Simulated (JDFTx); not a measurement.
# Ac in JDFTx: convergence with k mesh

Input of the first run (k mesh 1 × 1 × 1); the others differ in this setting and in those tied to it:

The input Ac.in:

```
include Ac.lattice
coords-type Lattice
include Ac.ionpos

ion-species pseudo/Ac.upf
elec-cutoff 57
elec-ex-corr gga-PBEsol
kpoint-folding 1 1 1
elec-smearing MP1 0.0018374661
elec-n-bands 21
electronic-SCF nIterations 100 energyDiffThreshold 1e-09
electronic-minimize nIterations 30 energyDiffThreshold 1e-7
converge-empty-states yes
forces-output-coords Cartesian

dump-name run.$VAR
dump End Ecomponents EigStats BandEigs Kpoints Forces Stress
```

Contents of Ac.lattice:

```
lattice \
    0.0000000000     5.0181677239     5.0181677239 \
    5.0181677239     0.0000000000     5.0181677239 \
    5.0181677239     5.0181677239     0.0000000000
```

The input Ac.ionpos:

```
ion Ac     0.0000000000     0.0000000000     0.0000000000 1
```

Potentials or basis: unnamed-code-NC-SR-PBEsol with smoothed tails.

The run is started by

```sh
$ jdftx -c 1 -i Ac.in -o Ac.out
```

Hardware: 1 thread of Arm Neoverse V2, with other jobs on the host.

```
      k mesh  energy less the tightest run, at zero smearing (meV/atom)  pressure (GPa)  SCF cycles  CPU time (s)  peak memory (GiB)
   1 × 1 × 1                                                    2324.21           75.96          16           8.5               0.08
   3 × 3 × 3                                                    -299.37            0.25          23            34               0.09
   4 × 4 × 4                                                     119.83            4.31          31            80                0.1
   6 × 6 × 6                                                      -4.22            4.67          28           150               0.12
   7 × 7 × 7                                                     -50.09            3.11          25           170               0.14
   9 × 9 × 9                                                       1.13            3.72          30           330               0.22
11 × 11 × 11                                                       0.00            4.06          29           520               0.31
```

Not settled before the last step: the energy (to 1 meV/atom), the pressure (to 0.1 GPa). Meshes of other sizes hit other points, so gaps and Fermi surfaces needn't settle smoothly. The tightest run that finished is the yardstick and may itself not be fully converged.

Caveat, for the tightest run too: the empty levels aren't tightly converged; spin-orbit coupling is left out, which moves the levels of the heavy elements.
